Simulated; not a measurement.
# CuCl: response to strain

Aim: deform CuCl (equal xx and yy strain of -1 %) and compute stress, forces and field gradients with LAPW, PAW and all-electron datasets made for the crystal.

Program: an electronic-structure code. Level of theory: DFT LDA, scalar-relativistic. These are calculated values, not measurements.

### 1 The system as given

It takes space group F-43m (No. 216, cubic). Conventional cell: a = 5.420 Å, b = 5.420 Å, c = 5.420 Å, α = 90.00°, β = 90.00°, γ = 90.00°. Cu (site symmetry -43m) has 4 Cl at 2.35 Å as nearest neighbours. Cl (site symmetry -43m) is surrounded by 4 Cu at 2.35 Å.

Coordinates:

```cif
data_structure
_symmetry_space_group_name_H-M 'F-43m'
_symmetry_Int_Tables_number 216
_cell_length_a 5.4202
_cell_length_b 5.4202
_cell_length_c 5.4202
_cell_angle_alpha 90.000
_cell_angle_beta 90.000
_cell_angle_gamma 90.000
_cell_volume 159.24
loop_
_atom_site_label
_atom_site_type_symbol
_atom_site_symmetry_multiplicity
_atom_site_Wyckoff_symbol
_atom_site_fract_x
_atom_site_fract_y
_atom_site_fract_z
_atom_site_occupancy
Cu1 Cu 4 a 0.00000 0.00000 0.00000 1
Cl1 Cl 4 c 0.25000 0.25000 0.25000 1
```

The file gives the conventional cell by its symmetry; the runs use the cell typed in the input.

Atoms are numbered in the order of the input: Cu1, Cl2.

### 2 The deformed structure

Space group F-43m before, I-4m2 after.

### 3 LAPW, all electrons

input.yaml

```yaml
crystal:
  lattice:
    - [0.0, 2.682999, 2.7101]
    - [2.682999, 0.0, 2.7101]
    - [2.682999, 2.682999, 0.0]
  atoms:
    - { symbol: Cu, position: [0.0, 0.0, 0.0] }
    - { symbol: Cl, position: [0.75, 0.75, 0.75] }
kpoints:
  mp_grid: { grid: [13, 13, 13] }
  band_path:
    path:
      - [0.0, 0.0, 0.0]
      - [0.5, 0.0, 0.5]
      - [0.75, 0.25, 0.5]
      - [0.5, 0.5, 0.5]
      - [0.0, 0.0, 0.0]
      - [0.5, 0.5, 0.0]
      - [0.6274875, 0.6274875, 0.254975]
      - [0.3725125, 0.3725125, 0.745025]
      - [0.0, 0.0, 0.0]
    npoints: 5
scf:
  occupations: { method: fermi_dirac, width: 0.05 }
hamiltonian:
  xc: lda
  pseudopotentials: { kind: all_electron, lapw: { basis_error: 0.00025 } }
output:
  forces: true
  stress: true
  eigenvalues: true
```

Run with:

```bash
> dft run input.yaml --threads 1 --pin off --max-ram 3072MiB --backend cpu --events-out ev --progress --plain --runs-dir out
```

### 4 Frozen-core PAW

input.yaml

```yaml
crystal:
  lattice:
    - [0.0, 2.682999, 2.7101]
    - [2.682999, 0.0, 2.7101]
    - [2.682999, 2.682999, 0.0]
  atoms:
    - { symbol: Cu, position: [0.0, 0.0, 0.0] }
    - { symbol: Cl, position: [0.75, 0.75, 0.75] }
kpoints:
  mp_grid: { grid: [13, 13, 13] }
scf:
  occupations: { method: fermi_dirac, width: 0.05 }
hamiltonian:
  xc: lda
  pseudopotentials: { kind: paw }
output:
  forces: true
  stress: true
  eigenvalues: true
  efg: { contact_densities: true }
```

### 5 All-electron PAW on datasets made for the crystal

Changes to input.yaml since step 4:

```diff
@@ -14,3 +14,3 @@
   xc: lda
-  pseudopotentials: { kind: paw }
+  pseudopotentials: { kind: all_electron, datasets: crystal }
 output:
```

(Steps that only read results are left out.)

Q: Predict the outcome of this session. Wanted: pressure; largest shear or deviatoric stress.

**Answer**, as computed:

```
                                 quantity                                              value
                                 pressure  LAPW -5.75, PAW -5.77, crystal datasets -5.75 GPa
largest shear or deviatoric stress (LAPW)                                           0.13 GPa
```

The largest part of the stress beyond the pressure is 0.13 GPa in size, in the zz component; the atoms are carried along and not relaxed. No run of the undeformed cell stands beside it, so the pressure holds what the given cell had before the change. PAW: stress within 0.02 GPa of LAPW. Crystal datasets: stress within 0.01 GPa of LAPW.

Run times: 3 timed runs behind this (inputs of 2 atoms) took 14 to 94 s of wall time each, on one thread of Arm Neoverse V2. The hosts were shared, so the times are rough. The program was a development build.
